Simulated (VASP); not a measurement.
Crystal: ScAs.

```
CELL_PARAMETERS angstrom
0.00000 2.73200 2.73200
2.73200 0.00000 2.73200
2.73200 2.73200 0.00000
ATOMIC_POSITIONS crystal
Sc 0.00000 0.00000 0.00000
As 0.50000 0.50000 0.50000
```

| Item | Value |
| --- | --- |
| Program | VASP 6.6.1 |
| Task | relaxation of cell and atoms |
| Functional | LDA |
| Potentials or basis | VASP PAW LDA potentials, release 64 (Sc_sv, As) |
| Cutoff | 600 eV |
| k mesh | 14 × 14 × 14 |
| Occupations | gaussian, width 0.1 eV |
| Spin | no spin polarisation |

At the start: pressure -4.9 GPa; volume 20.39 Å³/atom.

Task: How do energy, volume and symmetry change on relaxing?

Result: Over 3 steps the energy falls by 17.9 meV/atom and the volume is 19.28 Å³/atom (-5.4 %); space group Fm-3m (No. 225, to 0.05 Å).

Step by step:
```csv
step,energy change (eV),largest force (eV/Å),pressure (GPa),volume (Å³)
1,0.0000,0.0000,-4.94,40.78
2,-0.0197,0.0000,3.86,37.18
3,-0.0358,0.0000,-0.01,38.57
```

Final structure:
```
Sc As
1.0
     0.00000    2.68166    2.68166
     2.68166    0.00000    2.68166
     2.68166    2.68166    0.00000
Sc As
1 1
Direct
  0.00000 0.00000 0.00000
  0.50000 0.50000 0.50000
```

Run time: the LDA cell relaxation behind this (2 atoms in its input) needed 67 s on one MPI rank of Intel Xeon Platinum 8488C (Sapphire Rapids). The command was `mpirun -np 1 vasp_std > vasp.out`. The host was shared, so the time is rough.
